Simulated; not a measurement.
# YS: frozen-core PAW against all-electron methods

```
CELL_PARAMETERS angstrom
0.00000 2.74365 2.74365
2.74365 0.00000 2.74365
2.74365 2.74365 0.00000
ATOMIC_POSITIONS crystal
Y 0.50000 0.50000 0.50000
S 0.98542 0.01458 0.01458
```

Atom numbers follow the list: Y1, S2.

The cell is COD entry 1539528, as deposited and not checked against the literature; nothing was relaxed. The listed cell was then made from it by scaling, straining or moving an atom.

Spin polarisation is left out, and whether a magnetic state lies lower isn't shown here.

All numbers are computed: DFT, PBE, PAW with the program's default frozen-core files, scalar-relativistic; DFT, PBE, all-electron PAW with datasets made for the crystal, scalar-relativistic; DFT, PBE, all-electron LAPW, scalar-relativistic.

For PAW: a Γ-centred 8×8×8 k mesh, Fermi–Dirac smearing of 0.01 eV, cutoff 420 eV, no spin polarisation. The crystal-made all-electron datasets (AE datasets) take a cutoff of 240 eV at this cell. LAPW targets a basis error of 0.25 meV/atom. The runs share mesh, smearing and spin set-up. Plane-wave (PAW) pressures include the program's estimate of the Pulay term.

Stress and pressure are positive in compression.

The change that made this cell: atom 2 (S) moved by (0.0800, 0.0000, 0.0000) Å.

| quantity | PAW | AE datasets | LAPW |
| --- | --- | --- | --- |
| pressure (GPa) | 2.65 | 2.66 | 2.66 |
| stress xx (GPa) | 3.35 | 3.36 | 3.36 |
| stress yy (GPa) | 2.30 | 2.31 | 2.31 |
| stress zz (GPa) | 2.30 | 2.31 | 2.31 |
| force on Y1, x (eV/Å) | 0.615 | 0.615 | 0.615 |
| force on S2, x (eV/Å) | -0.615 | -0.615 | -0.615 |

PAW's pressure differs from the LAPW value by about 0.01 GPa or less.

Timing: 3 timed runs behind this (inputs of 2 atoms) took 3.9 to 14 s of wall time each, on one thread (processor not recorded). Launch command: `dft run input.yaml --threads 1 --pin off --max-ram 2048MiB --backend cpu --events-out ev --progress --plain --runs-dir out`. The program was a development build.
